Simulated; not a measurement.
How much do the gradients of Li₂CO₃ depend on the method?

Cell: a structure deposited in the COD, ions relaxed with PBE at fixed cell.

Space group C2/c (No. 15); a = 8.3588, b = 4.9738, c = 6.1938 Å, β = 114.79°.

| site | Wyckoff | site symmetry | x | y | z |
| --- | --- | --- | --- | --- | --- |
| Li | 8f | 1 | 0.6973 | 0.9461 | 0.8346 |
| C | 4e | 2 | 0.5000 | 0.5671 | 0.2500 |
| O7 | 4e | 2 | 0.5000 | 0.8245 | 0.2500 |
| O9 | 8f | 1 | 0.1474 | 0.9359 | 0.3132 |

One atom of each set is listed; the run and its k-mesh use a cell of 12 atoms with edges of 4.86, 4.86, 6.19 Å.

First run. The numbers come from a DFT calculation (PBE, plane waves and PAW, scalar-relativistic, 420 eV cutoff, Γ-centred 6×6×4 k-points, Fermi–Dirac smearing 0.02 eV).

```json
{"site": "Li", "V_zz (10²¹ V/m²)": "0.084", "η": "0.77"}
{"site": "C", "V_zz (10²¹ V/m²)": "2.64", "η": "0.14"}
{"site": "O7", "V_zz (10²¹ V/m²)": "-11.95", "η": "0.97"}
{"site": "O9", "V_zz (10²¹ V/m²)": "12.51", "η": "0.88"}
```

Second run. The same atoms and settings, except that the functional is r2SCAN and the cutoff is 500 eV.

Problem. Given the first result, estimate the second.

Solution. 

```
site    V_zz     η  change of V_zz
  Li   0.080  0.79            0.00
   C    3.13  0.13           +0.49
  O7  -12.42  0.97           -0.47
  O9   12.94  0.88           +0.43
```

The largest change of V_zz is on C, from 2.64 to 3.13. In per cent, |V_zz| changes by +19 on C, +3 to +4 on O (all sites that start above 0.5).

With these PAW files V_zz is typically within 2 to 3 % of all-electron values, but misses above 10 % occur on Li.
For the second run: The largest force is 0.5 eV/Å, so the atoms aren't at the calculated equilibrium and relaxing them would move these values.

Run times: of two timed runs behind this (inputs of 12 atoms), the shorter took 42 s of wall time and the longer 47 s, on one thread of Arm Neoverse V2. Launch command: `dft run input.yaml --threads 1 --pin off --max-ram 2560MiB --backend cpu --events-out ev --progress --plain --runs-dir out`. The hosts were shared with other jobs. The program was a development build.
